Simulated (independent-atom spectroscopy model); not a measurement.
k-ratios are calculated against notional pure-element standards by Monte Carlo with 8000 tracks; absorption is included, secondary fluorescence is not, and H to Be give no line.

Q: At 10 keV and take-off angle 52.5° a compound of density 3.265 g/cm³ gives the k-ratios Rb Lα 0.318, Pd Lα 0.179, Cl Kα 0.451. It holds only these elements. What is its simplest formula?

A: The composition follows by iterating the matrix correction: Rb₂PdCl₆, with mass fractions Rb 34.9 %, Pd 21.7 %, Cl 43.4 %. The matrix corrections, mass fraction over k-ratio, are Rb 1.10, Pd 1.21, Cl 0.96; the escaping fractions of the generated X-rays are Rb 0.90, Pd 0.88, Cl 0.91.

Run: 0.37 s of CPU time on 1 thread of Intel(R) Xeon(R) Processor @ 2.60GHz (shared host), peak memory 0.87 GiB. The time includes the standards where they had not yet been cached.
